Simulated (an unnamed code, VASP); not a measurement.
Given: the input of a run of the unnamed code on Ta2N.

Contents of input.yaml:

```yaml
crystal:
  lattice:
    - [3.0707906527, 0.0, 0.0]
    - [-1.5353953264, 2.6593827149, 0.0]
    - [0.0, 0.0, 4.8040242697]
  atoms:
    - { symbol: Ta, position: [0.3333333333, 0.6666666667, 0.254711] }
    - { symbol: Ta, position: [0.6666666667, 0.3333333333, 0.745289] }
    - { symbol: "N", position: [0.0, 0.0, 0.0] }
hamiltonian:
  xc: pbesol
  pseudopotentials: { kind: paw }
kpoints:
  mp_grid: { grid: [10, 10, 6] }
scf:
  occupations: { method: fermi_dirac, width: 0.05 }
output:
  forces: true
  stress: true
  eigenvalues: true
```

Potentials or basis: unnamed-code PAW.

The run is started by

```sh
$ dft run input.yaml --threads 1 --pin off --max-ram 3584MiB --backend cpu --events-out ev --progress --plain --runs-dir out
```

Translate it to VASP 6.6.1. Potentials there: VASP PAW PBE potentials, release 64 (Ta_pv, N).

As run (the cutoff follows the program's own potentials):

INCAR

```
SYSTEM = Ta2N
PREC     = Accurate       ! precision mode
ENCUT    = 520            ! plane-wave cutoff, eV
EDIFF    = 1E-7           ! SCF threshold, eV
ISMEAR   = -1             ! smearing method
SIGMA    = 0.05           ! smearing width, eV
LREAL    = .False.        ! projectors in reciprocal space
LASPH    = .True.         ! aspherical terms in the spheres
NELM     = 80             ! most SCF steps
ALGO     = Normal         ! electronic algorithm
ISIF     = 2              ! what is computed and relaxed
LWAVE    = .False.        ! write WAVECAR
LCHARG   = .False.        ! write CHGCAR
GGA      = PS             ! functional
NBANDS   = 20             ! bands
```

The input KPOINTS:

```
regular mesh
0
Gamma
  10 10 6
  0 0 0
```

The input POSCAR:

```
Ta2N
1.0
    3.0707906527      0.0000000000      0.0000000000
   -1.5353953264      2.6593827149      0.0000000000
    0.0000000000      0.0000000000      4.8040242697
Ta N
2 1
Direct
    0.3333333333      0.6666666667      0.2547110000
    0.6666666667      0.3333333333      0.7452890000
    0.0000000000      0.0000000000      0.0000000000
```

Potentials or basis: VASP PAW PBE potentials, release 64 (Ta_pv, N).

Command:

```sh
$ cat potpaw_PBE.64/Ta_pv/POTCAR potpaw_PBE.64/N/POTCAR > POTCAR
$ mpirun -np 1 vasp_std > vasp.out
```

Both were run:

|  | VASP | unnamed code | unnamed code less VASP |
| --- | --- | --- | --- |
| gap on the k mesh at the Fermi level (eV) | none | none | - |
| pressure (GPa) | 3.2 | 2.6 | -0.60 |
| largest component of the traceless stress (GPa) | 0.63 | 0.70 | +0.072 |
| rms of the force components (eV/Å) | 0.003 | 0.029 | +0.0265 |

Atom by atom the forces differ by 0.027 eV/Å (rms over components). A gap of «none» marks a metal or a gap that the smearing closes. The functional is the same, so the differences come from potentials, cutoffs and numerics. The two sets of potentials don't hold the same shells in valence.

Caveats: the PAW data sets were made with another functional, which shifts forces and pressure a little (VASP); the PAW data sets come from PBE, with cores solved anew for the run's functional, which leaves a small shift of forces and pressure (unnamed code). The runs have no spin-orbit coupling, so splittings on Ta are missing.

Run times:

- unnamed code: 1.9 s of wall time on 1 thread of an Intel Xeon at 2.3 GHz, started by `dft run input.yaml --threads 1 --pin off --max-ram 3584MiB --backend cpu --events-out ev --progress --plain --runs-dir out`.

Each time is that of a single run on a shared host, so it is rough. A run may also have computed things that aren't shown. The unnamed code was a development build.
